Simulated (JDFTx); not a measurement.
# LiH (Fm-3m) in JDFTx: further runs

One crystal, LiH, is run at these levels: LDA; tasks: equation of state.

All numbers are computed with JDFTx 1.7.0 (patched build); they aren't measurements. Logs are shortened: lines on timing, memory, paths and dates and some standing lists are left out, and cuts for length are marked. The log counts tension as positive stress, the text compression.

## 1. Starting point

Symmetry: Fm-3m, No. 225, cubic system. Conventional cell: a = 4.074 Å, b = 4.074 Å, c = 4.074 Å, α = 90.00°, β = 90.00°, γ = 90.00°. Li (site symmetry m-3m) has 6 H at 2.04 Å as nearest neighbours. Around H (site symmetry m-3m) lie 6 Li at 2.04 Å.

## 2. Equation of state, LDA, 7.94 Å³/atom (volume scaled by 0.94)

LiH.in

```
lattice Face-Centered Cubic 7.5406573291
coords-type Lattice
ion Li     0.0000000000     0.0000000000     0.0000000000 1
ion H      0.5000000000     0.5000000000     0.5000000000 1

ion-species pseudo/Li.upf
ion-species pseudo/H.upf
elec-cutoff 37 296
elec-ex-corr lda-PW
kpoint-folding 11 11 11
elec-smearing Fermi 0.0018374661
elec-n-bands 7
electronic-SCF nIterations 100 energyDiffThreshold 1e-09
electronic-minimize nIterations 30 energyDiffThreshold 1e-7
forces-output-coords Cartesian

dump-name run.$VAR
dump End Ecomponents EigStats BandEigs Kpoints Forces Stress
```

Potentials or basis: PseudoDojo-SR-LDA-0.4.1-standard with smoothed tails.

Launch:

```sh
> jdftx -c 1 -i LiH.in -o LiH.out
```

Output:

```text
*************** JDFTx 1.7.0 (patched build) ***************

[... 9 lines left out ...]
---------- Initializing the Grid ----------
R =
[            0      3.77033      3.77033  ]
[      3.77033            0      3.77033  ]
[      3.77033      3.77033            0  ]
unit cell volume = 107.193
G =
[  -0.833241   0.833241   0.833241  ]
[   0.833241  -0.833241   0.833241  ]
[   0.833241   0.833241  -0.833241  ]
Minimum fftbox size, Smin = [  44  44  44  ]
Chosen fftbox size, S = [  48  48  48  ]

---------- Initializing tighter grid for wavefunction operations ----------
R =
[            0      3.77033      3.77033  ]
[      3.77033            0      3.77033  ]
[      3.77033      3.77033            0  ]
unit cell volume = 107.193
G =
[  -0.833241   0.833241   0.833241  ]
[   0.833241  -0.833241   0.833241  ]
[   0.833241   0.833241  -0.833241  ]
Minimum fftbox size, Smin = [  32  32  32  ]
Chosen fftbox size, S = [  32  32  32  ]

---------- Exchange Correlation functional ----------
Initalized Slater LDA exchange.
Initalized Perdew-Wang LDA correlation.

---------- Setting up pseudopotentials ----------
Width of ionic core gaussian charges (only for fluid interactions / plotting) set to 0

Reading pseudopotential file 'pseudo/Li.upf':
  'Li' pseudopotential, 'SLA  PW   NOGX NOGC' functional
  Generated using ONCVPSP code by D. R. Hamann
  3 valence electrons, 2 orbitals, 4 projectors, 1001 radial grid points, with lMax = 1
    1S    l: 0   occupation:  2.0   eigenvalue: -1.878377
    2S    l: 0   occupation:  1.0   eigenvalue: -0.105608
  Core radius for overlap checks: 1.34 bohrs.

Reading pseudopotential file 'pseudo/H.upf':
  'H' pseudopotential, 'SLA  PW   NOGX NOGC' functional
  Generated using ONCVPSP code by D. R. Hamann
  1 valence electrons, 1 orbitals, 3 projectors, 1001 radial grid points, with lMax = 1
    1S    l: 0   occupation:  1.0   eigenvalue: -0.233459
  Core radius for overlap checks: 0.96 bohrs.

Initialized 2 species with 2 total atoms.

Folded 1 k-points by 11x11x11 to 1331 k-points.

---------- Setting up k-points, bands, fillings ----------
Reduced to 56 k-points under symmetry.
Computing the number of bands and number of electrons
Calculating initial fillings.
nElectrons:   4.000000   nBands: 7   nStates: 56

----- Setting up reduced wavefunction bases (one per k-point) -----
average nbasis = 1151.941 , ideal nbasis = 1152.296

---------- Setting up ewald sum ----------
Optimum gaussian width for ewald sums = 1.712418 bohr.
Real space sum over 1331 unit cells with max indices [  5  5  5  ]
Reciprocal space sum over 2197 terms with max indices [  6  6  6  ]

---------- Allocating electronic variables ----------
Initializing wave functions:  linear combination of atomic orbitals
Note: number of bands (7) exceeds available atomic orbitals (3)
Li pseudo-atom occupations:   s ( 2 1 )
H pseudo-atom occupations:   s ( 1 )
	FillingsUpdate:  mu: +0.100000000  nElectrons: 4.000000
LCAOMinimize: Iter:   0  F: -7.7050570335888633  |grad|_K:  2.117e-03  alpha:  1.000e+00
	FillingsUpdate:  mu: +0.089469450  nElectrons: 4.000000
LCAOMinimize: Iter:   1  F: -7.7096113226183283  |grad|_K:  2.428e-05  alpha:  7.410e-01  linmin:  1.594e-02  cgtest: -1.209e-03
	FillingsUpdate:  mu: +0.089508919  nElectrons: 4.000000
LCAOMinimize: Iter:   2  F: -7.7096120698760453  |grad|_K:  5.054e-07  alpha:  9.234e-01  linmin: -2.042e-02  cgtest:  8.996e-02
LCAOMinimize: Encountered beta<0, resetting CG.
	FillingsUpdate:  mu: +0.089507287  nElectrons: 4.000000
LCAOMinimize: Iter:   3  F: -7.7096120702166786  |grad|_K:  5.094e-08  alpha:  9.720e-01  linmin: -7.882e-04  cgtest:  3.824e-03
LCAOMinimize: Converged (|Delta F|<1.000000e-06 for 2 iters).

-------- Electronic minimization -----------
Will mix electronic density at each iteration.
	FillingsUpdate:  mu: +0.089507287  nElectrons: 4.000000
	FillingsUpdate:  mu: +0.080158085  nElectrons: 4.000000
SCF: Cycle:  0   F: -7.724496897036472   dF: -1.488e-02   |Residual|: 2.326e-02   |deigs|: 5.832e-01
	FillingsUpdate:  mu: +0.077339915  nElectrons: 4.000000
SCF: Cycle:  1   F: -7.724718516768014   dF: -2.216e-04   |Residual|: 1.046e-02   |deigs|: 7.157e-03
	FillingsUpdate:  mu: +0.075226695  nElectrons: 4.000000
SCF: Cycle:  2   F: -7.724764603965226   dF: -4.609e-05   |Residual|: 2.637e-03   |deigs|: 3.327e-03
	FillingsUpdate:  mu: +0.075158754  nElectrons: 4.000000
SCF: Cycle:  3   F: -7.724765069769916   dF: -4.658e-07   |Residual|: 4.105e-04   |deigs|: 7.617e-04
	FillingsUpdate:  mu: +0.075196969  nElectrons: 4.000000
SCF: Cycle:  4   F: -7.724765113623699   dF: -4.385e-08   |Residual|: 6.431e-05   |deigs|: 4.023e-04
	FillingsUpdate:  mu: +0.075202322  nElectrons: 4.000000
SCF: Cycle:  5   F: -7.724765116106499   dF: -2.483e-09   |Residual|: 2.171e-05   |deigs|: 2.855e-04
	FillingsUpdate:  mu: +0.075202102  nElectrons: 4.000000
SCF: Cycle:  6   F: -7.724765116295442   dF: -1.889e-10   |Residual|: 5.448e-06   |deigs|: 2.097e-04
	FillingsUpdate:  mu: +0.075202349  nElectrons: 4.000000
SCF: Cycle:  7   F: -7.724765116303080   dF: -7.637e-12   |Residual|: 2.093e-06   |deigs|: 1.549e-04
SCF: Converged (|Delta E|<1.000000e-09 for 2 iters).

Setting wave functions to eigenvectors of Hamiltonian

# Stress tensor in Cartesian coordinates [Eh/a0^3]:
[  7.78925e-05            0            0  ]
[            0  7.78925e-05            0  ]
[            0            0  7.78925e-05  ]

# Ionic positions in lattice coordinates:
ion Li   0.000000000000000   0.000000000000000   0.000000000000000 1
ion H   0.500000000000000   0.500000000000000   0.500000000000000 1

# Forces in Cartesian coordinates:
force Li   0.000000000000000  -0.000000000000000   0.000000000000000 1
force H   0.000000000000000  -0.000000000000000   0.000000000000000 1

# Energy components:
   Eewald =       -3.4736373610332927
       EH =        1.5899940664917436
     Eloc =       -5.0036016949719206
      Enl =       -4.5796013326684140
      Exc =       -1.9508527266758029
       KE =        5.6929339325546078
-------------------------------------
     Etot =       -7.7247651163030788
       TS =        0.0000000000000013
-------------------------------------
        F =       -7.7247651163030797

IonicMinimize: Iter:   0  F: -7.724765116303080  |grad|_K:        nan
IonicMinimize: None of the convergence criteria satisfied after 0 iterations.

#--- Lowdin population analysis ---
# oxidation-state Li +0.632
# oxidation-state H -0.574

Dumping 'run.eigStats' ...
	eMin: -1.570239 at state 0 ( [ +0.000000 +0.000000 +0.000000 ] spin 0 )
	HOMO: +0.023897 at state 35 ( [ +0.000000 +0.454545 -0.454545 ] spin 0 )
	mu  : +0.075202
	LUMO: +0.127120 at state 35 ( [ +0.000000 +0.454545 -0.454545 ] spin 0 )
	eMax: +0.939240 at state 28 ( [ +0.000000 +0.272727 -0.363636 ] spin 0 )
	HOMO-LUMO gap: +0.103224
	Optical gap  : +0.103224 at state 35 ( [ +0.000000 +0.454545 -0.454545 ] spin 0 )
Done!
[note: mu as printed may lie anywhere between the filled and the empty levels]
```

Wall time 11 s (1 thread of Arm Neoverse V2, shared host); peak memory 0.05 GiB.

What came out:

* Free energy: -210.2016 eV
* Pressure: -2.3 GPa
* Band gap on the k mesh: 2.81 eV, direct
* Loewdin charges: Li +0.63; H -0.57 e

Caveat: an odd mesh through Γ misses points on the zone boundary, where band edges often lie.

## 3. Equation of state, LDA, 8.11 Å³/atom (volume scaled by 0.96)

LiH.in, as its differences from that of step 2:

```diff
@@ -1,2 +1,2 @@
-lattice Face-Centered Cubic 7.5406573291
+lattice Face-Centered Cubic 7.5937622997
 coords-type Lattice
```

Potentials or basis: PseudoDojo-SR-LDA-0.4.1-standard with smoothed tails.

Launch:

```sh
> jdftx -c 1 -i LiH.in -o LiH.out
```

Run time: 11 s. Hardware: 1 thread of Arm Neoverse V2, shared host; peak memory 0.05 GiB.

Results (log left out):

```
Free energy            : -210.1961 eV
Pressure               : -3.0 GPa
Band gap on the k mesh : 2.82 eV, direct
Loewdin charges        : Li +0.63; H -0.57 e
```

Caveat: an odd mesh through Γ misses points on the zone boundary, where band edges often lie.

## 4. Equation of state, LDA, 8.28 Å³/atom (volume scaled by 0.98)

LiH.in, as its differences from that of step 3:

```diff
@@ -1,2 +1,2 @@
-lattice Face-Centered Cubic 7.5937622997
+lattice Face-Centered Cubic 7.6461347288
 coords-type Lattice
```

Launch:

```sh
> jdftx -c 1 -i LiH.in -o LiH.out
```

It took 11 s on 1 thread of Arm Neoverse V2, shared host; peak memory 0.05 GiB.

The run converged. Its results:

```
Free energy            : -210.1893 eV
Pressure               : -3.6 GPa
Band gap on the k mesh : 2.84 eV, direct
Loewdin charges        : Li +0.63; H -0.57 e
```

Caveat: an odd mesh through Γ misses points on the zone boundary, where band edges often lie.

## 5. Equation of state, LDA, 8.45 Å³/atom

LiH.in, as its differences from that of step 4:

```diff
@@ -1,2 +1,2 @@
-lattice Face-Centered Cubic 7.6461347288
+lattice Face-Centered Cubic 7.6977993687
 coords-type Lattice
```

Launch:

```sh
> jdftx -c 1 -i LiH.in -o LiH.out
```

Run time: 11 s. Hardware: 1 thread of Arm Neoverse V2, shared host; peak memory 0.05 GiB.

The run converged. Its results:

| Property | Result |
| --- | --- |
| Free energy | -210.1813 eV |
| Pressure | -4.1 GPa |
| Band gap on the k mesh | 2.85 eV, direct |
| Loewdin charges | Li +0.62; H -0.57 e |

Caveat: an odd mesh through Γ misses points on the zone boundary, where band edges often lie.

## 6. Equation of state, LDA, 8.62 Å³/atom (volume scaled by 1.02)

LiH.in, as its differences from that of step 5:

```diff
@@ -1,2 +1,2 @@
-lattice Face-Centered Cubic 7.6977993687
+lattice Face-Centered Cubic 7.7487796581
 coords-type Lattice
```

Potentials or basis: PseudoDojo-SR-LDA-0.4.1-standard with smoothed tails.

Launch:

```sh
> jdftx -c 1 -i LiH.in -o LiH.out
```

Run time: 11 s. Hardware: 1 thread of Arm Neoverse V2, shared host; peak memory 0.05 GiB.

The run converged. Its results:

* Free energy: -210.1722 eV
* Pressure: -4.6 GPa
* Band gap on the k mesh: 2.86 eV, direct
* Loewdin charges: Li +0.62; H -0.56 e

Caveat: an odd mesh through Γ misses points on the zone boundary, where band edges often lie.

## 7. Equation of state, LDA, 8.79 Å³/atom (volume scaled by 1.04)

LiH.in, as its differences from that of step 6:

```diff
@@ -1,2 +1,2 @@
-lattice Face-Centered Cubic 7.7487796581
+lattice Face-Centered Cubic 7.7990978190
 coords-type Lattice
```

Launch:

```sh
> jdftx -c 1 -i LiH.in -o LiH.out
```

It took 12 s on 1 thread of Arm Neoverse V2, shared host; peak memory 0.05 GiB.

Results (log left out):

- Free energy: -210.1620 eV
- Pressure: -5.1 GPa
- Band gap on the k mesh: 2.87 eV, direct
- Loewdin charges: Li +0.62; H -0.56 e

Caveat: an odd mesh through Γ misses points on the zone boundary, where band edges often lie.

## 8. Equation of state, LDA, 8.96 Å³/atom (volume scaled by 1.06)

LiH.in, as its differences from that of step 7:

```diff
@@ -1,2 +1,2 @@
-lattice Face-Centered Cubic 7.7990978190
+lattice Face-Centered Cubic 7.8487749408
 coords-type Lattice
```

Launch:

```sh
> jdftx -c 1 -i LiH.in -o LiH.out
```

Run time: 13 s. Hardware: 1 thread of Arm Neoverse V2, shared host; peak memory 0.05 GiB.

The run converged. Its results:

```yaml
Free_energy: -210.1510 eV
Pressure: -5.5 GPa
Band_gap_on_the_k_mesh: 2.88 eV, direct
Loewdin_charges: Li +0.62; H -0.56 e
```

Caveat: an odd mesh through Γ misses points on the zone boundary, where band edges often lie.

## 9. Equation of state, LDA

Potentials or basis: PseudoDojo-SR-LDA-0.4.1-standard with smoothed tails.

This step only gathers the single runs of the series.

What came out:

```
Equilibrium volume : 7.47 Å³/atom (rough: see the caveat)
Bulk modulus       : 41 GPa (rough)
```

Energy against volume, from the lowest point:
| volume (Å³/atom) | energy (meV/atom) |
| --- | --- |
| 7.942 | 0.00 |
| 8.111 | 2.73 |
| 8.280 | 6.13 |
| 8.449 | 10.14 |
| 8.618 | 14.70 |
| 8.787 | 19.76 |
| 8.956 | 25.28 |

Caveat: the minimum lies near or beyond the end of the volumes run.
